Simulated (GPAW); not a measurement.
# TiS2 (P-3m1) in GPAW: reference runs

Reference runs on TiS2: the cell as given.

Program: GPAW 26.7.0. These are calculated values, not measurements. Logs are shortened: lines on timing, memory, paths and dates and some standing lists are left out, and cuts for length are marked. The log counts tension as positive stress, the text compression.

## (1) Starting point

It takes space group P-3m1 (No. 164, trigonal). The conventional cell has a = 3.412 Å, b = 3.412 Å, c = 5.695 Å, α = 90.00°, β = 90.00°, γ = 120.00°. Around Ti (site symmetry -3m) lie 6 S at 2.43 Å. S (site symmetry 3m) is surrounded by 3 Ti at 2.43 Å.

## (2) Single point, PBE

run.py

```python
from ase import Atoms
from ase.dft.bandgap import bandgap
from ase.io import write
from ase.units import GPa
from gpaw import GPAW, PW

atoms = Atoms(['Ti', 'S', 'S'],
              cell=[[3.412, 0.0, 0.0],
                    [-1.706, 2.9548786777, 0.0],
                    [0.0, 0.0, 5.695]],
              scaled_positions=[[0.0, 0.0, 0.0],
                                [0.6666666667, 0.3333333333, 0.75],
                                [0.3333333333, 0.6666666667, 0.25]],
              pbc=True)

calc = GPAW(mode=PW(600),
            xc='PBE',
            kpts={'size': (9, 9, 5), 'gamma': True},
            occupations={'name': 'fermi-dirac', 'width': 0.05},
            nbands=24,
            convergence={'density': 1e-05, 'energy': 1e-05},
            maxiter=150,
            txt='gpaw.txt')
atoms.calc = calc
energy = atoms.get_potential_energy()
forces = atoms.get_forces()
stress = atoms.get_stress()
calc.write('gs.gpw')
write('result.traj', atoms)
print(f'Energy: {energy:.6f} eV')
print('Forces (eV/A):')
print(forces.round(4))
print('Stress (GPa):', (stress / GPa).round(3))
print('Fermi level:', round(calc.get_fermi_level(), 4), 'eV')
print(f'Gap: {bandgap(calc)[0]:.4f} eV, direct: {bandgap(calc, direct=True)[0]:.4f} eV')
```

Potentials or basis: GPAW PAW data sets (gpaw-data 1.2.1), pw.

Run with:

```
$ OMP_NUM_THREADS=1 python run.py
```

gpaw.txt:

```text
__  _  _
 | _ |_)|_||  |
 |__||  | ||/\| - 26.7.0

Input parameters:
  mode=PW(ecut=600.0),
  convergence={'density': 1e-05, 'energy': 1e-05},
  kpts=MonkhorstPack(size=(9, 9, 5), gamma=True),
  maxiter=150,
  nbands=24,
  occupations=Occupations(name='fermi-dirac', width=0.05),
  xc=XC(name='PBE')

Diagonalizing LCAO Hamiltonian
Converting LCAO to pw mode

            S

         S

       Ti

Atoms  # Å, Bohr magnetons
|   | symbol |         x |        y |        z |    initial magnetic moments |
|---|--------|-----------|----------|----------|-----------------------------|
| 0 |     Ti |  0.000000 | 0.000000 | 0.000000 | ( 0.0000,  0.0000,  0.0000) |
| 1 |      S |  1.706000 | 0.984960 | 4.271250 | ( 0.0000,  0.0000,  0.0000) |
| 2 |      S | -0.000000 | 1.969919 | 1.423750 | ( 0.0000,  0.0000,  0.0000) |

Unit cell  # Å
| periodic |         x |        y |        z |  lengths |     angles |
|----------|-----------|----------|----------|----------|------------|
|      yes |  3.412000 | 0.000000 | 0.000000 | 3.412000 |  90.000000 |
|      yes | -1.706000 | 2.954879 | 0.000000 | 3.412000 |  90.000000 |
|      yes |  0.000000 | 0.000000 | 5.695000 | 5.695000 | 120.000000 |

Number of symmetries: 12
Symmetry operations  # r_c * U_cc + t_c -> r_c
|    | kind |            matrix            |
|----|------|------------------------------|
|  0 |  σ   |  1, 1, 0,  0,-1, 0,  0, 0, 1 |
|  1 |  S6  |  1, 1, 0, -1, 0, 0,  0, 0,-1 |
|  2 |  E   |  1, 0, 0,  0, 1, 0,  0, 0, 1 |
|  3 |  C2  |  1, 0, 0, -1,-1, 0,  0, 0,-1 |
|  4 |  C2  |  0, 1, 0,  1, 0, 0,  0, 0,-1 |
|  5 |  C3  |  0, 1, 0, -1,-1, 0,  0, 0, 1 |
|  6 |  S6  |  0,-1, 0,  1, 1, 0,  0, 0,-1 |
|  7 |  σ   |  0,-1, 0, -1, 0, 0,  0, 0, 1 |
|  8 |  σ   | -1, 0, 0,  1, 1, 0,  0, 0, 1 |
|  9 |  i   | -1, 0, 0,  0,-1, 0,  0, 0,-1 |
| 10 |  C3  | -1,-1, 0,  1, 0, 0,  0, 0, 1 |
| 11 |  C2  | -1,-1, 0,  0, 1, 0,  0, 0,-1 |

BZ-sampling:
  Number of BZ points: 405
  Number of IBZ points: 50

  Monkhorst-Pack size: [9, 9, 5]
  Monkhorst-Pack shift: [0, 0, 0]

K-points  # in reciprocal-cell coordinates
|     |                                coordinates |     weight |
|-----|--------------------------------------------|------------|
|   0 | (  0.00000000,   0.00000000,   0.00000000) | 0.00246914 |
|   1 | (  0.00000000,   0.00000000,   0.20000000) | 0.00493827 |
|   2 | (  0.00000000,   0.00000000,   0.40000000) | 0.00493827 |
|   3 | (  0.11111111,   0.00000000,  -0.40000000) | 0.01481481 |
|   4 | (  0.11111111,   0.00000000,  -0.20000000) | 0.01481481 |
|   5 | (  0.11111111,   0.00000000,   0.00000000) | 0.01481481 |
|   6 | (  0.11111111,   0.00000000,   0.20000000) | 0.01481481 |
|   7 | (  0.11111111,   0.00000000,   0.40000000) | 0.01481481 |
|   8 | (  0.22222222,  -0.11111111,   0.00000000) | 0.01481481 |
|   9 | (  0.22222222,  -0.11111111,   0.20000000) | 0.02962963 |
| ... |                                            |            |
|  49 | (  0.44444444,   0.44444444,   0.40000000) | 0.02962963 |

Plane wave coefficients: 1943
Cutoff: 600.0 eV

Spin-components: 1 (collinear spins)
Bands:           24
Projectors:      16
Spin-degeneracy: 2
Datatype:        complex128

Density:
  Valence electrons: 24.0
  Components: 1
  Grid points: [20 20 35]
  Charge: 0.0  # |e|

Potential:
  Grid points: [20 20 35]

species:
  Ti:
    name:    Titanium
    Z:       22.0
    valence: 12
    core:    10
    charge:  0.0  # [|e|]
    compensation charges:
      type: gauss
      rc: 0.38  # [Å]
      lmax: 2
    cutoffs:
      filter: 2.23  # [Å]
      core: 1.02  # [Å]
    projectors
    | kind |    occ | energy [eV] | rcut [Å] |
    |------|--------|-------------|----------|
    |   3s |  2.000 |     -62.623 |    1.270 |
    |   4s |  2.000 |      -4.466 |    1.270 |
    |   3p |  6.000 |     -38.862 |    1.058 |
    |   4p |  0.000 |      -1.466 |    1.058 |
    |   3d |  2.000 |      -4.258 |    1.058 |
    |    d |        |      22.953 |    1.058 |

    Using partial waves for Ti as LCAO basis

  S:
    name:    Sulfur
    Z:       16.0
    valence: 6
    core:    10
    charge:  0.0  # [|e|]
    compensation charges:
      type: gauss
      rc: 0.24  # [Å]
      lmax: 2
    cutoffs:
      filter: 1.77  # [Å]
      core: 1.66  # [Å]
    projectors
    | kind |    occ | energy [eV] | rcut [Å] |
    |------|--------|-------------|----------|
    |   3s |  2.000 |     -17.254 |    0.974 |
    |   3p |  4.000 |      -7.008 |    0.979 |
    |    s |        |       9.957 |    0.974 |
    |    p |        |      20.203 |    0.979 |
    |    d |        |       0.000 |    0.900 |

    Using partial waves for S as LCAO basis

Reference energy: -44939.254077  # eV

eigensolver:
  PPCG
  Converge bands: occupied
  niter=2

density mixing:
  MSR1-Mixer
  Pratt-step length: 0.05
  Maximum mixing coefficient: 0.75
  Old densities: 10
  SVD Regularization: 0.005
  Good broyden scale: 1.0
  Trust region scale: 1.0
  Backstep threshold: 4.0
  History deletion threshold: 6.0
  Fourier metric: weight=20.0, sigma=0.015

occupation numbers:
  Fermi-Dirac:
    width: 0.0500  # eV

poisson solver:
  ecut: 4800.0  # eV

xc functional:
[... 9 lines left out ...]
|iter     | |      energy | eigst |  dens |
|---------|-|-------------|-------|-------|
|iter:   1| |  -19.530509 | +0.10 |       |
|iter:   2| |  -19.262537 | -2.01 | -1.04 |
|iter:   3| |  -18.705256 | -1.52 | -1.11 |
|iter:   4| |  -18.713844 | -2.88 | -1.55 |
|iter:   5| |  -18.727212 | -3.21 | -1.79 |
|iter:   6| |  -18.719396 | -3.55 | -2.01 |
|iter:   7| |  -18.718964 | -4.89 | -2.72 |
|iter:   8| |  -18.718981 | -6.09 | -3.47 |
|iter:   9| |  -18.718978c| -7.55c| -4.14 |
|iter:  10| |  -18.718979c| -7.83c| -4.79 |
|iter:  11| |  -18.718979c| -8.32c| -5.48c|

Converged in 11 steps
Energy contributions relative to reference atoms: (reference = -44939.254077)

Energy contributions:
  Kinetic:          19.296451
  Coulomb:         -21.933092
  Zero:              0.274394
  External:          0.000000
  Xc:              -16.354224
  Entropy:          -0.005017
  Spinorbit:         0.000000
  ----------------------------
  Free energy:     -18.721487
  Extrapolated:    -18.718979

dipole moment: (-5.456391, -9.450747, -18.214623)  # |e|*Ang

Fermi level: 5.862
Eigenvalues  # (at kpt = [0.000, 0.000, 0.000])
| band index |      eig [eV] | occ [0-2] |
|------------|---------------|-----------|
|          0 |       -51.787 |     2.000 |
|        ... |               |           |
|          2 |       -27.979 |     2.000 |
|          3 |       -27.979 |     2.000 |
|          4 |        -7.897 |     2.000 |
|          5 |        -6.220 |     2.000 |
|          6 |         0.530 |     2.000 |
|          7 |         3.092 |     2.000 |
[... 8 lines left out ...]
|         16 |         9.298 |     0.000 |
|         17 |        11.909 |     0.000 |
|        ... |               |           |
|         23 |        18.262 |     0.000 |

No gap
No difference between direct/indirect transitions

Forces  # eV/Ang
|        x |        y |        z |
|----------|----------|----------|
|  0.00000 |  0.00000 |  0.00000 |  # Ti   0
|  0.00000 | -0.00000 |  0.09587 |  # S    1
| -0.00000 |  0.00000 | -0.09587 |  # S    2

Stress tensor  # eV/Ang^3
|         x |         y |         z |
|-----------|-----------|-----------|
| -0.000442 |  0.000000 |  0.000000 |
|  0.000000 | -0.000442 |  0.000000 |
|  0.000000 |  0.000000 | -0.006423 |

# Writing to gs.gpw (mode='')
```

Run time: 28 s. Hardware: 1 thread of Intel Xeon Platinum 8488C (Sapphire Rapids), shared host; peak memory 0.2 GiB.

What came out:

- Free energy: -18.7215 eV
- Pressure: 0.4 GPa
- Largest force: 0.096 eV/Å
- Band gap on the k mesh: none (metal or under the smearing width)

Forces on the atoms (eV/Å):
```
Ti   0.000  0.000  0.000
S    0.000  0.000  0.096
S    0.000  0.000 -0.096
```
